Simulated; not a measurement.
Ni3Ge: strain energy, fitted

Ni3Ge, Pm-3m, a = 3.578 Å. The structure is a Materials Project entry; whether it is the stable form wasn't checked. The program: PBE, PAW, 420 eV, Γ-centred 14×14×14 mesh on 4 atoms, Gaussian smearing 0.10 eV; no spin polarisation. Series: biaxial strain in the a-b plane, c and atoms relaxed; x is the strain in per cent. y is the free energy over the unstrained cell, V0 = 11.451 Å³/atom.

```tsv
x (%)	y (meV/atom)
-4.5	47.81
-3.0	19.78
-1.5	?
0.0	0.00
1.5	4.04
3.0	15.09
4.5	31.53
```

Q: Fit y = c2 x² + c3 x³ to the other rows, turn c2 into a modulus, and predict the missing energy.

A: Least squares on the rows shown. y = 1.9553 x² − 0.089139 x³. In eV per unit strain² c2 is 19.55; M is the biaxial modulus (E = M V0 ε²): 19.55 × 160.2 / (11.451) = 274 GPa. At x = -1.5 the fit asked for gives 4.70 meV/atom. The run gave 4.61 meV/atom, so the fit is 0.09 meV/atom too high, within the rms miss on the fitted rows (0.12 meV/atom).

Cost: 7 runs of about 19 core-minutes in all, on AMD EPYC 7R43 (Zen 3) (shared hosts).